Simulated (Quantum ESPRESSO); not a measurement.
# ThH2 under changes of volume

One of the cells (14.374 Å³/atom); the others are scaled copies at fixed shape and fractional positions:

```
Th H
1.0
    -2.06358    2.06358    2.53166
     2.06358   -2.06358    2.53166
     2.06358    2.06358   -2.53166
Th H
1 2
Direct
  0.00000 0.00000 0.00000
  0.25000 0.75000 0.50000
  0.75000 0.25000 0.50000
```

| Property | Result |
| --- | --- |
| Program | Quantum ESPRESSO 7.5 |
| Functional | PBE |
| Potentials or basis | unnamed-code NC SR PBE actinides with PseudoDojo |
| Cutoff | 980 eV |
| Density cutoff | 3918 eV |
| k mesh | 9 × 9 × 9 |
| Occupations | fermi-dirac, width 0.05 eV |
| Spin | no spin polarisation |

```tsv
volume (Å³/atom)	energy over the lowest point (meV/atom)	pressure (GPa)
13.529	0.00	0.3
13.811	1.07	-1.5
14.092	5.31	-3.3
14.374	12.42	-4.8
14.656	22.14	-6.2
14.938	?	?
```

**Question.** What does the run at 14.938 Å³/atom give?

**Answer.** Energy over the lowest point 34.21 meV/atom; pressure -7.5 GPa.

Worked out: A Birch-Murnaghan fit of order 3 (a polynomial in V^(-2/3)) to the other rows has its minimum at 13.58 Å³/atom with B0 = V·E''(V) = 94 GPa and B' = 3.9 at fixed shape and positions, which overstates the stiffness. It gives 34.20 meV/atom at 14.938 Å³/atom, against the run's 34.21, and -dE/dV = -7.5 GPa, against -7.5.

Energies are extrapolated to zero smearing.

Timing: 6 timed runs behind this (PBE single point; inputs of 3 atoms) took 3.1 to 3.3 min of wall time each (median 3.2 min), on 2 threads of Arm Neoverse V1. Launch command: `OMP_NUM_THREADS=2 pw.x -in pw.in > pw.out`. The hosts were shared with other jobs, which can slow a run.
